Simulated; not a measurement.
# HgO2: convergence and cost, part 2 of 2

This session on HgO2 sets out to sweep the k-point mesh, then sweep the k-point mesh shifted by half a step.

DFT PBE, scalar-relativistic, plane waves, PAW. Earlier steps stand in the parts before.

## 9. K-point mesh: 14×14×14

The input, input.yaml:

```yaml
crystal:
  lattice:
    - [2.2351, -2.7296, 0.0]
    - [2.2351, 2.7296, 0.0]
    - [-1.11375, 0.0, 3.33831]
  atoms:
    - { symbol: Hg, position: [0.0, 0.0, 0.0] }
    - { symbol: O, position: [0.476, 0.476, 0.28] }
    - { symbol: O, position: [0.524, 0.524, 0.72] }
basis:
  ecutwfc: 420
kpoints:
  mp_grid: { grid: [14, 14, 14] }
hamiltonian:
  xc: pbe
scf:
  occupations: { method: gaussian, width: 0.02 }
output:
  forces: true
  stress: true
  eigenvalues: true
```

Standard output (excerpt; [...] marks lines left out):

```text
[...]
SCF converged after 6 iterations
Free energy (F): -14942.575311 eV
[...]
E sigma→0 (E₀):  -14942.575311 eV
Fermi energy:    10.840067 eV
[...]
--- Forces (eV/Å), atoms counted from 1 ---
  atom   1  Hg     0.00000000     0.00000000     0.00000000
  atom   2  O     -0.73955529     0.00000000     1.34012131
  atom   3  O      0.73955529    -0.00000000    -1.34012131
[...]
--- Stress (GPa, compression-positive) ---
        9.586269      -0.000000      -5.769967
       -0.000000       2.736505       0.000000
       -5.769965       0.000000      19.567451
  P = ⅓ Tr σ = 10.6301 GPa (106.301 kbar)
--- Band table (eV; the first three rows and the last of 744) ---
  k-point 0: bands = ["-103.9605", "-52.5910", "-52.4265", "-52.2757", "-11.6075", "-4.0815", "1.2084", "3.2582", "3.5784", "4.1419", "4.5270", "4.8380", "5.0792", "6.0827", "7.8555", "10.7271", "12.1386", "16.2059", "20.3366", "20.6056"]
[...]
```

Wall time 11 s (2 threads of an Arm CPU, shared host); peak memory 0.68 GiB.

Result: -4980.8584 eV/atom at zero smearing, pressure 10.63 GPa, largest force 1.531 eV/Å and a gap of 0.23 eV on the mesh.

## 10. K-point mesh set to 16×16×16

Changes to input.yaml since step 9:

```diff
@@ -12,3 +12,3 @@
 kpoints:
-  mp_grid: { grid: [14, 14, 14] }
+  mp_grid: { grid: [16, 16, 16] }
 hamiltonian:
```

Standard output (excerpt; [...] marks lines left out):

```text
Warning: RAYON_NUM_THREADS=2 ignored (pool sized by the plan → 2); use --threads N
[...]
[... 4 set-up lines as earlier in the session ...]
[...]
Crystal: 3 atoms, lattice volume = 40.734 Å³
Basis set: ecut = 420 eV, 785 PW (Γ), exchange–correlation on 48×48×48 points (8 copies of the dense FFT grid, shifted against one another)
Bands: 20, of which v1, the nominal top of the filled ones, is band 16 counted from 1 (15 counted from 0)
[... 2 set-up lines as earlier in the session ...]
k-points: 1098 of 4096
[...]
SCF iter   1: F=—  HF=-14942.572913 eV  |F-HF|=—  |Δ(HF+E_count)|=         —  Δρ=3.93e-3  dr2=2.48e-3  ethr=1.77e-3  ⟨swp⟩=5.8  Hψ=97961  notcnv=0
[...]
SCF iter   6: F=-14942.575285 eV  HF=-14942.575285 eV  |F-HF|=7.50e-9  |Δ(HF+E_count)|=   3.00e-7  Δρ=7.91e-6  dr2=9.76e-9  ethr=3.13e-10  ⟨swp⟩=5.0  Hψ=87946  notcnv=0
[...]
SCF converged after 6 iterations
Free energy (F): -14942.575285 eV
[...]
E sigma→0 (E₀):  -14942.575285 eV
Fermi energy:    10.824491 eV
[...]
--- Forces (eV/Å), atoms counted from 1 ---
  atom   1  Hg     0.00000000     0.00000000     0.00000000
  atom   2  O     -0.73953817     0.00000000     1.34006474
  atom   3  O      0.73953817    -0.00000000    -1.34006474
[...]
--- Stress (GPa, compression-positive) ---
        9.586196      -0.000000      -5.769915
       -0.000000       2.736282       0.000000
       -5.769913       0.000000      19.567442
  P = ⅓ Tr σ = 10.6300 GPa (106.300 kbar)
--- Band table (eV; the first three rows and the last of 1098) ---
  k-point 0: bands = ["-103.9605", "-52.5910", "-52.4265", "-52.2757", "-11.6075", "-4.0815", "1.2084", "3.2582", "3.5784", "4.1419", "4.5270", "4.8380", "5.0792", "6.0827", "7.8555", "10.7271", "12.1386", "16.2058", "20.3366", "20.6056"]
[...]
```

Wall time 15 s (2 threads of an Arm CPU, shared host); peak memory 0.86 GiB.

Read-out: -4980.8584 eV/atom at zero smearing, pressure 10.63 GPa, largest force 1.531 eV/Å and a gap of 0.20 eV on the mesh.

## 11. What the k-point mesh changes

Energies are per atom, extrapolated to zero smearing, and count from the run at 16×16×16. Pressure is positive in compression.

| mesh | ΔE (meV/atom) | pressure (GPa) | largest change of a force component (eV/Å) | gap on the mesh (eV) | irreducible points | SCF cycles | CPU time |
| --- | --- | --- | --- | --- | --- | --- | --- |
| 1×1×1 | -984 | -3.76 | 1.518 | 1.013 | 1 | 7 | 0.42 s |
| 2×2×2 | 120 | 12.17 | 1.357 | 0.906 | 6 | 6 | 0.53 s |
| 4×4×4 | 4.30 | 10.67 | 0.172 | 0.500 | 24 | 6 | 0.98 s |
| 6×6×6 | 0.41 | 10.64 | 0.021 | 0.369 | 68 | 6 | 2.1 s |
| 8×8×8 | 0.04 | 10.63 | 0.003 | 0.282 | 150 | 6 | 4.3 s |
| 10×10×10 | 0.01 | 10.63 | 0.000 | 0.272 | 282 | 6 | 9.7 s |
| 12×12×12 | 0.00 | 10.63 | 0.000 | 0.255 | 476 | 6 | 14 s |
| 14×14×14 | -0.01 | 10.63 | 0.000 | 0.228 | 744 | 6 | 21 s |
| 16×16×16 | 0.00 | 10.63 | 0.000 | 0.196 | 1098 | 6 | 30 s |

CPU times come from a shared host, so they are rough.

## 12. K-point mesh shifted by half a step: 4×4×4

Changes to input.yaml since step 10:

```diff
@@ -12,3 +12,3 @@
 kpoints:
-  mp_grid: { grid: [16, 16, 16] }
+  mp_grid: { grid: [4, 4, 4], shift: [0.5, 0.5, 0.5] }
 hamiltonian:
```

Standard output (excerpt; [...] marks lines left out):

```text
Warning: RAYON_NUM_THREADS=2 ignored (pool sized by the plan → 2); use --threads N
[...]
[... 4 set-up lines as earlier in the session ...]
[...]
Crystal: 3 atoms, lattice volume = 40.734 Å³
Basis set: ecut = 420 eV, 785 PW (Γ), exchange–correlation on 48×48×48 points (8 copies of the dense FFT grid, shifted against one another)
Bands: 20, of which v1, the nominal top of the filled ones, is band 16 counted from 1 (15 counted from 0)
[... 2 set-up lines as earlier in the session ...]
k-points: 20 of 64
[...]
SCF iter   1: F=—  HF=-14942.586784 eV  |F-HF|=—  |Δ(HF+E_count)|=         —  Δρ=4.15e-3  dr2=2.66e-3  ethr=1.77e-3  ⟨swp⟩=5.8  Hψ=1760  notcnv=0
[...]
SCF iter   6: F=-14942.589231 eV  HF=-14942.589231 eV  |F-HF|=9.72e-9  |Δ(HF+E_count)|=   3.44e-7  Δρ=9.19e-6  dr2=1.30e-8  ethr=3.13e-10  ⟨swp⟩=5.0  Hψ=1599  notcnv=0
[...]
SCF converged after 6 iterations
Free energy (F): -14942.589231 eV
[...]
E sigma→0 (E₀):  -14942.589231 eV
Fermi energy:    10.976606 eV
[...]
--- Forces (eV/Å), atoms counted from 1 ---
  atom   1  Hg     0.00000000     0.00000000     0.00000000
  atom   2  O     -0.68656139     0.00000000     1.17746233
  atom   3  O      0.68656139    -0.00000000    -1.17746233
[...]
--- Stress (GPa, compression-positive) ---
        9.487388      -0.000000      -5.611549
       -0.000000       2.716102       0.000000
       -5.611548       0.000000      19.545443
  P = ⅓ Tr σ = 10.5830 GPa (105.830 kbar)
--- Band table (eV; the first three rows and the last of 20) ---
  k-point 0: bands = ["-103.9582", "-52.5890", "-52.4254", "-52.2751", "-11.3261", "-5.0204", "2.2739", "2.9769", "3.2948", "4.0439", "4.4527", "4.4876", "5.3343", "6.6808", "9.1983", "10.3453", "11.9619", "16.3111", "18.0788", "18.5316"]
[...]
```

Run time: 0.5 s. Hardware: 2 threads of an Arm CPU, shared host; peak memory 0.28 GiB.

Read-out: -4980.8631 eV/atom at zero smearing, pressure 10.58 GPa, largest force 1.363 eV/Å and a gap of 0.97 eV on the mesh.

## 13. K-point mesh shifted by half a step set to 6×6×6

Changes to input.yaml since step 12:

```diff
@@ -12,3 +12,3 @@
 kpoints:
-  mp_grid: { grid: [4, 4, 4], shift: [0.5, 0.5, 0.5] }
+  mp_grid: { grid: [6, 6, 6], shift: [0.5, 0.5, 0.5] }
 hamiltonian:
```

Standard output (excerpt; [...] marks lines left out):

```text
Warning: RAYON_NUM_THREADS=2 ignored (pool sized by the plan → 2); use --threads N
[...]
[... 4 set-up lines as earlier in the session ...]
[...]
Crystal: 3 atoms, lattice volume = 40.734 Å³
Basis set: ecut = 420 eV, 785 PW (Γ), exchange–correlation on 48×48×48 points (8 copies of the dense FFT grid, shifted against one another)
Bands: 20, of which v1, the nominal top of the filled ones, is band 16 counted from 1 (15 counted from 0)
[... 2 set-up lines as earlier in the session ...]
k-points: 63 of 216
[...]
SCF iter   1: F=—  HF=-14942.574279 eV  |F-HF|=—  |Δ(HF+E_count)|=         —  Δρ=3.96e-3  dr2=2.48e-3  ethr=1.77e-3  ⟨swp⟩=5.9  Hψ=5603  notcnv=0
[...]
SCF iter   6: F=-14942.576623 eV  HF=-14942.576623 eV  |F-HF|=7.89e-9  |Δ(HF+E_count)|=   2.93e-7  Δρ=8.04e-6  dr2=9.94e-9  ethr=3.13e-10  ⟨swp⟩=5.0  Hψ=5029  notcnv=0
[...]
SCF converged after 6 iterations
Free energy (F): -14942.576623 eV
[...]
E sigma→0 (E₀):  -14942.576623 eV
Fermi energy:    10.808134 eV
[...]
--- Forces (eV/Å), atoms counted from 1 ---
  atom   1  Hg     0.00000000     0.00000000     0.00000000
  atom   2  O     -0.73424158     0.00000000     1.32017588
  atom   3  O      0.73424158    -0.00000000    -1.32017588
[...]
--- Stress (GPa, compression-positive) ---
        9.578040      -0.000000      -5.744136
       -0.000000       2.736995       0.000000
       -5.744134       0.000000      19.553354
  P = ⅓ Tr σ = 10.6228 GPa (106.228 kbar)
--- Band table (eV; the first three rows and the last of 63) ---
  k-point 0: bands = ["-103.9603", "-52.5911", "-52.4267", "-52.2759", "-11.4646", "-4.6082", "1.9118", "2.9609", "3.4053", "3.9593", "4.5057", "4.6496", "5.2724", "6.4334", "8.7329", "10.5344", "11.8670", "16.3352", "18.8731", "19.3786"]
[...]
```

It took 1.1 s on 2 threads of an Arm CPU, shared host; peak memory 0.32 GiB.

This run gives -4980.8589 eV/atom at zero smearing, pressure 10.62 GPa, largest force 1.511 eV/Å and a gap of 0.40 eV on the mesh.

## 14. K-point mesh shifted by half a step: 8×8×8

Changes to input.yaml since step 13:

```diff
@@ -12,3 +12,3 @@
 kpoints:
-  mp_grid: { grid: [6, 6, 6], shift: [0.5, 0.5, 0.5] }
+  mp_grid: { grid: [8, 8, 8], shift: [0.5, 0.5, 0.5] }
 hamiltonian:
```

Standard output (excerpt; [...] marks lines left out):

```text
Warning: RAYON_NUM_THREADS=2 ignored (pool sized by the plan → 2); use --threads N
[...]
[... 4 set-up lines as earlier in the session ...]
[...]
Crystal: 3 atoms, lattice volume = 40.734 Å³
Basis set: ecut = 420 eV, 785 PW (Γ), exchange–correlation on 48×48×48 points (8 copies of the dense FFT grid, shifted against one another)
Bands: 20, of which v1, the nominal top of the filled ones, is band 16 counted from 1 (15 counted from 0)
[... 2 set-up lines as earlier in the session ...]
k-points: 144 of 512
[...]
SCF iter   1: F=—  HF=-14942.573044 eV  |F-HF|=—  |Δ(HF+E_count)|=         —  Δρ=3.93e-3  dr2=2.47e-3  ethr=1.77e-3  ⟨swp⟩=5.8  Hψ=12869  notcnv=0
[...]
SCF iter   6: F=-14942.575395 eV  HF=-14942.575395 eV  |F-HF|=7.43e-9  |Δ(HF+E_count)|=   3.02e-7  Δρ=7.88e-6  dr2=9.67e-9  ethr=3.13e-10  ⟨swp⟩=5.0  Hψ=11542  notcnv=0
[...]
SCF converged after 6 iterations
Free energy (F): -14942.575395 eV
[...]
E sigma→0 (E₀):  -14942.575395 eV
Fermi energy:    10.840790 eV
[...]
--- Forces (eV/Å), atoms counted from 1 ---
  atom   1  Hg     0.00000000     0.00000000     0.00000000
  atom   2  O     -0.73883428     0.00000000     1.33724965
  atom   3  O      0.73883428    -0.00000000    -1.33724965
[...]
--- Stress (GPa, compression-positive) ---
        9.584048      -0.000000      -5.766780
       -0.000000       2.735274       0.000000
       -5.766778       0.000000      19.566956
  P = ⅓ Tr σ = 10.6288 GPa (106.288 kbar)
--- Band table (eV; the first three rows and the last of 144) ---
  k-point 0: bands = ["-103.9605", "-52.5912", "-52.4267", "-52.2759", "-11.5232", "-4.4061", "1.6394", "3.0878", "3.4687", "3.9684", "4.5133", "4.7011", "5.2576", "6.3009", "8.4025", "10.6145", "11.9487", "16.3000", "19.3594", "19.7601"]
[...]
```

Run time: 2.1 s. Hardware: 2 threads of an Arm CPU, shared host; peak memory 0.36 GiB.

Read-out: -4980.8585 eV/atom at zero smearing, pressure 10.63 GPa, largest force 1.528 eV/Å and a gap of 0.37 eV on the mesh.

## 15. The sweep of the k-point mesh shifted by half a step side by side

Energies are per atom, extrapolated to zero smearing, and count from the base run (10×10×10 mesh through Γ, Gaussian smearing of 0.02 eV). Pressure is positive in compression.

```
shifted mesh  ΔE (meV/atom)  pressure (GPa)  largest change of a force component (eV/Å)  gap on the mesh (eV)  irreducible points  SCF cycles  CPU time
       4×4×4          -4.66           10.58                                       0.163                 0.975                  20           6    0.87 s
       6×6×6          -0.46           10.62                                       0.020                 0.403                  63           6       2 s
       8×8×8          -0.05           10.63                                       0.003                 0.367                 144           6     4.1 s
```

CPU times come from a shared host, so they are rough.

## 16. Outcome

What follows sums up all 2 parts.

| quantity | value |
| --- | --- |
| k-point mesh: within 10 and 1 meV/atom of 16×16×16 from | 4×4×4; 6×6×6 |
| largest energy shift, k-point mesh shifted by half a step | -4.66 meV/atom at 4×4×4 |

In the sweep of the k-point mesh, 6×6×6 already comes within 1 meV/atom of the reference, and so do all later runs, at about 0.07 of the reference's time. The reference is only the best run made, not a proven limit. The error changes sign along the series, since a k mesh isn't variational. Forces stay within 0.01 eV/Å of the reference from 8×8×8 on. The densest shifted mesh lands 0.05 meV/atom from the base run. The listed cell is far from this method's equilibrium (10.6 GPa, forces up to 1.53 eV/Å), so its values are not those of the relaxed crystal. These runs have no spin-orbit coupling; with Hg it would split and shift bands.
